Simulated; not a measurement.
The system is SrTl.

```
Tl Sr
1.0
     4.03200    0.00000    0.00000
     0.00000    4.03200    0.00000
     0.00000    0.00000    4.03200
Tl Sr
1 1
Direct
  0.50000 0.50000 0.50000
  0.00000 0.00000 0.00000
```

```yaml
Program: an electronic-structure code
Task: relaxation of cell and atoms
Functional: PBE
Potentials_or_basis: built-in PAW
Cutoff: "420 eV (not typed: the program's choice for these potentials)"
k_mesh: 5 × 5 × 5
Occupations: fermi-dirac, width 0.05 eV
Spin: spin-orbit coupling, no magnetisation
```

At the start: volume 32.77 Å³/atom.

Problem. How do energy, volume and symmetry change on relaxing?

Solution. It ends after 4 steps and the volume is 34.45 Å³/atom (+5.1 %); space group Pm-3m (No. 221, to 0.05 Å).

The path:
| step | energy change (eV) | largest force (eV/Å) | volume (Å³) |
| --- | --- | --- | --- |
| 1 | 0.0000 | 0.0000 | 65.55 |
| 2 | -0.0131 | 0.0000 | 67.94 |
| 3 | -0.0143 | 0.0000 | 68.89 |
| 4 | -0.0147 | 0.0000 | 68.89 |

Final structure:
```
Tl Sr
1.0
     4.09945    0.00000    0.00000
     0.00000    4.09945    0.00000
     0.00000    0.00000    4.09945
Tl Sr
1 1
Direct
  0.50000 0.50000 0.50000
  0.00000 0.00000 0.00000
```

Caveat: the plane-wave basis is chosen anew once the cell has moved, so the energies of steps on either side of that aren't comparable.

Time and hardware: the PBE cell relaxation with spin-orbit coupling behind this (2 atoms in its input) took 15 s of wall time on 2 threads of Intel Xeon at 2.7 GHz, with a peak memory of 0.47 GiB. The command was `dft run input.yaml --threads 2 --pin off --max-ram 5632MiB --backend cpu --events-out ev --progress --plain --runs-dir out`. The host was shared, and the program was a development build.
